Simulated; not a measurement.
**EuS under changes of volume**

One of the cells (26.424 Å³/atom); the others are scaled copies at fixed shape and fractional positions:

```
CELL_PARAMETERS angstrom
0.00000 2.97850 2.97850
2.97850 0.00000 2.97850
2.97850 2.97850 0.00000
ATOMIC_POSITIONS crystal
Eu 0.00000 0.00000 0.00000
S 0.50000 0.50000 0.50000
```

```yaml
Program: an electronic-structure code
Functional: PBE
Potentials_or_basis: built-in PAW
Cutoff: "420 eV (not typed: the program's choice for these potentials)"
k_mesh: 8 × 8 × 8
Occupations: fermi-dirac, width 0.05 eV
Spin: collinear spin, ferromagnetic start
Starting_moments: "[7.0, 0.0] μB"
```

```csv
volume (Å³/atom),energy over the lowest point (meV/atom),pressure (GPa),moment (μB per cell)
24.838,0.00,0.4,6.96
25.367,0.41,-0.7,6.97
25.895,?,?,?
26.424,10.90,-2.5,6.98
26.952,20.30,-3.3,6.99
27.481,32.12,-3.9,6.99
28.009,46.06,-4.6,6.99
```

Problem. What does the run at 25.895 Å³/atom give?

Solution. Energy over the lowest point 4.18 meV/atom; pressure -1.6 GPa; moment 6.98 μB per cell.

Worked out: A Birch-Murnaghan fit of order 3 (a polynomial in V^(-2/3)) to the other rows has its minimum at 25.04 Å³/atom with B0 = V·E''(V) = 51 GPa and B' = 4.3. It gives 4.16 meV/atom at 25.895 Å³/atom, against the run's 4.18, and -dE/dV = -1.6 GPa, against -1.6. A straight line through the other rows of the moment, of slope 0.00987 μB per Å³/atom, gives 6.97 μB, against the run's 6.98.

Energies are extrapolated to zero smearing.

Caveats: a cell with one magnetic atom can't hold antiferromagnetic order, which such compounds often take; without U or exact exchange the f levels are misplaced, which can close gaps and shift moments and volumes.

Run times: 7 timed runs behind this (PBE single point; inputs of 2 atoms) took 3.6 to 5.1 s of wall time each (median 3.9 s), on one thread of Intel Xeon at 2.3 GHz. Launch command: `dft run input.yaml --threads 1 --pin off --max-ram 3584MiB --backend cpu --events-out ev --progress --plain --runs-dir out`. The hosts were shared with other jobs. The program was a development build.
